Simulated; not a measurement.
Fixed-spin-moment curve of TiAu (Pmma)

The source of the geometry is a structure from the Materials Project; atoms and cell stay fixed.

Functional, mesh and filling: PBE, 6×10×6 k mesh, Fermi–Dirac smearing of 0.03 eV. PAW means the program on its default frozen-core files; LAPW is all-electron LAPW. Site moments are integrated in spheres about the atoms, whose radii differ between the methods.

The reference run was typed so:

```yaml
crystal:
  lattice:
    - [4.61507137, 0.0, 0.0]
    - [0.0, 2.9551944, 0.0]
    - [0.0, 0.0, 4.947513]
  atoms:
    - { symbol: Ti, position: [0.25, 0.0, 0.82019051], spin: 1.0 }
    - { symbol: Ti, position: [0.75, 0.0, 0.17980949], spin: 1.0 }
    - { symbol: Au, position: [0.25, 0.5, 0.32411048] }
    - { symbol: Au, position: [0.75, 0.5, 0.67588952] }
magnetization:
  spin_polarized: true
kpoints:
  mp_grid: { grid: [6, 10, 6] }
scf:
  occupations: { method: fermi_dirac, width: 0.03 }
  lower_state_search: "off"
hamiltonian:
  xc: pbe
  pseudopotentials: { kind: paw }
output:
  forces: true
  stress: true
  eigenvalues: true
  populations: true
  dos: { projected: true, de: 0.1, e_range: [-8, 5] }
  write_density: true
  write_potential: true
  elf: true
  volumetric_format: npy
```

Command: `dft run input.yaml --threads 2 --pin off --max-ram 6144MiB --backend cpu --events-out ev --progress --plain --runs-dir out`

The input for «total moment held at 0.45 μB» by PAW differs from it in these lines, output keys apart:

```diff
-    - { symbol: Ti, position: [0.25, 0.0, 0.82019051], spin: 1.0 }
-    - { symbol: Ti, position: [0.75, 0.0, 0.17980949], spin: 1.0 }
+    - { symbol: Ti, position: [0.25, 0.0, 0.82019051], spin: 0.225 }
+    - { symbol: Ti, position: [0.75, 0.0, 0.17980949], spin: 0.225 }
+  initial_magnetization: 0.45
+  spin_locking: { lock_magnetization: hard }
```

The input for «total moment held at 0.45 μB» by LAPW differs from it in these lines, output keys apart:

```diff
-    - { symbol: Ti, position: [0.25, 0.0, 0.82019051], spin: 1.0 }
-    - { symbol: Ti, position: [0.75, 0.0, 0.17980949], spin: 1.0 }
+    - { symbol: Ti, position: [0.25, 0.0, 0.82019051], spin: 0.225 }
+    - { symbol: Ti, position: [0.75, 0.0, 0.17980949], spin: 0.225 }
+  initial_magnetization: 0.45
+  spin_locking: { lock_magnetization: hard }
-  pseudopotentials: { kind: paw }
+  pseudopotentials: { kind: all_electron, lapw: { basis_error: 0.001 } }
```

The total moment M of the cell is held by giving each spin its own Fermi level. Half their difference over μB is the field that would hold M, so μB·B = dF/dM. Energies count from each method's free run. The held moment starts on the atoms that carry the free run's moments.

Task: Does the cell keep a net moment when the moments are free, and how does its energy change with a held moment?

Result: The free run ends with M = 1.81 μB per cell. 
```json
{"M (μB/cell)": "0.00", "ΔF PAW (meV/cell)": "+107.0", "ΔF LAPW (meV/cell)": "–", "B, PAW (T)": "–", "largest site moment, PAW (μB)": "0.00", "pressure, PAW (GPa)": "0.7"}
{"M (μB/cell)": "0.45", "ΔF PAW (meV/cell)": "+71.5", "ΔF LAPW (meV/cell)": "+73.9", "B, PAW (T)": "-1120", "largest site moment, PAW (μB)": "0.20", "pressure, PAW (GPa)": "0.8"}
{"M (μB/cell)": "0.91", "ΔF PAW (meV/cell)": "+48.2", "ΔF LAPW (meV/cell)": "–", "B, PAW (T)": "-938", "largest site moment, PAW (μB)": "0.38", "pressure, PAW (GPa)": "0.9"}
{"M (μB/cell)": "1.27", "ΔF PAW (meV/cell)": "+22.8", "ΔF LAPW (meV/cell)": "–", "B, PAW (T)": "-1351", "largest site moment, PAW (μB)": "0.53", "pressure, PAW (GPa)": "1.3"}
{"M (μB/cell)": "1.54", "ΔF PAW (meV/cell)": "+5.9", "ΔF LAPW (meV/cell)": "+6.3", "B, PAW (T)": "-711", "largest site moment, PAW (μB)": "0.63", "pressure, PAW (GPa)": "1.6"}
{"M (μB/cell)": "1.99", "ΔF PAW (meV/cell)": "+3.3", "ΔF LAPW (meV/cell)": "+3.1", "B, PAW (T)": "+622", "largest site moment, PAW (μB)": "0.78", "pressure, PAW (GPa)": "2.0"}
{"M (μB/cell)": "2.17", "ΔF PAW (meV/cell)": "+12.4", "ΔF LAPW (meV/cell)": "–", "B, PAW (T)": "+1118", "largest site moment, PAW (μB)": "0.83", "pressure, PAW (GPa)": "2.2"}
{"M (μB/cell)": "2.44", "ΔF PAW (meV/cell)": "+35.5", "ΔF LAPW (meV/cell)": "–", "B, PAW (T)": "+1867", "largest site moment, PAW (μB)": "0.91", "pressure, PAW (GPa)": "2.6"}
```

Against an unpolarised PAW run, spin polarisation gains 26.8 meV per atom; the pressure goes from 0.7 to 1.9 GPa, the usual magnetovolume effect: the magnetic state wants the larger volume.

Task: Check μB·B = dF/dM between M = 2.17 and 2.44 μB with the PAW numbers.

Result: ΔF/ΔM = +23.1 meV / 0.27 = +85.7 meV per μB, which is +1480 T with μB = 0.05788 meV/T. The mean of the two holding fields is +1492 T. The slope equals the mean of B over the step, so the two agree where B(M) is nearly straight between its ends, and here they lie within a tenth of each other.

Separate runs put a uniform field on the spins (g = 2):

```json
{"field (T)": "200", "M PAW (μB/cell)": "1.868", "M LAPW (μB/cell)": "–"}
{"field (T)": "1000", "M PAW (μB/cell)": "2.124", "M LAPW (μB/cell)": "2.128"}
{"field (T)": "3000", "M PAW (μB/cell)": "2.824", "M LAPW (μB/cell)": "2.825"}
```

The rows needn't lie on one branch: at M = 0 the run is unmagnetised, so slopes across such rows needn't follow B.

The runs typed with the search for lower states off end where their start leads. Spin–orbit coupling is left out although heavy atoms are present. The magnetic state is the one that this cell and start allow. It needn't be the compound's measured order, which may need a larger cell or be absent.

Timing: 19 timed runs behind this (inputs of 4 atoms) took 7.1 s to 3.3 min of wall time each (median 24 s), on 2 threads of Arm Neoverse V1. The hosts were shared, and the program was a development build.
